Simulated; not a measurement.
Crystal: NaBi.

```xyz
2
Lattice="3.4052 0.0000 0.0000 0.0000 3.4052 0.0000 0.0000 0.0000 4.8671" Properties=species:S:1:pos:R:3 pbc="T T T"
Bi    0.0000    0.0000    0.0000
Na    1.7026    1.7026    2.4336
```

The cell is a database's computed one.

```yaml
Program: an electronic-structure code
Task: relaxation of cell and atoms
Functional: PBE
Potentials_or_basis: built-in PAW
Cutoff: "420 eV (not typed: the program's choice for these potentials)"
k_mesh: 8 × 8 × 6
Occupations: fermi-dirac, width 0.05 eV
Spin: no spin polarisation
```

At the start: volume 28.22 Å³/atom.

Problem. How do energy, volume and symmetry change on relaxing?

Solution. It ends after 4 steps and the volume is 28.95 Å³/atom (+2.6 %); space group P4/mmm (No. 123, to 0.05 Å).

Step by step:
```csv
step,energy change (eV),largest force (eV/Å),volume (Å³)
1,0.0000,0.0000,56.44
2,-0.0038,0.0000,57.61
3,-0.0039,0.0000,57.90
4,-0.0041,0.0000,57.90
```

Final structure:
```
Bi Na
1.0
     3.44112    0.00000    0.00000
     0.00000    3.44112    0.00000
     0.00000    0.00000    4.88969
Bi Na
1 1
Cartesian
  0.0000 0.0000 0.0000
  1.7206 1.7206 2.4448
```

Caveat: the plane-wave basis is chosen anew once the cell has moved, so the energies of steps on either side of that aren't comparable.

Time and hardware: the PBE cell relaxation behind this (2 atoms in its input) took 5.1 s of wall time on 2 threads of Arm Neoverse V1, with a peak memory of 0.35 GiB. Command: `dft run input.yaml --threads 2 --pin off --max-ram 5632MiB --backend cpu --events-out ev --progress --plain --runs-dir out`. The host was shared, so the time is rough. The program was a development build.
